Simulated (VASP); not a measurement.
PIr2:

```
P Ir
1.0
     0.00000    2.77874    2.77874
     2.77874    0.00000    2.77874
     2.77874    2.77874    0.00000
P Ir
1 2
Direct
  0.00000 0.00000 0.00000
  0.25000 0.25000 0.25000
  0.75000 0.75000 0.75000
```

The cell is a database's computed one.

```yaml
Program: VASP 6.6.1
Task: relaxation of cell and atoms
Functional: PBE
Potentials_or_basis: VASP PAW PBE potentials, release 64 (P, Ir)
Cutoff: 600 eV
k_mesh: 6 × 6 × 6
Occupations: gaussian, width 0.1 eV
Spin: no spin polarisation
```

At the start: pressure 5.4 GPa; volume 14.30 Å³/atom.

How do energy, volume and symmetry change on relaxing?

Over 3 steps the energy falls by 4.4 meV/atom and the volume is 14.58 Å³/atom (+1.9 %); space group Fm-3m (No. 225, to 0.05 Å).

The path:
```csv
step,energy change (eV),largest force (eV/Å),pressure (GPa),volume (Å³)
1,0.0000,0.0000,5.42,42.91
2,0.0788,0.0000,-12.35,45.99
3,-0.0133,0.0000,-0.09,43.73
```

Final structure:
```xyz
3
Lattice="0.0000 2.7963 2.7963 2.7963 0.0000 2.7963 2.7963 2.7963 0.0000" Properties=species:S:1:pos:R:3 pbc="T T T"
P     0.0000    0.0000    0.0000
Ir    1.3982    1.3982    1.3982
Ir    4.1945    4.1945    4.1945
```

Timing: the PBE cell relaxation behind this (3 atoms in its input) needed 34 s on one MPI rank of Intel Xeon Platinum 8375C (Ice Lake). The command was `mpirun -np 1 vasp_std > vasp.out`. The host was shared with other jobs.
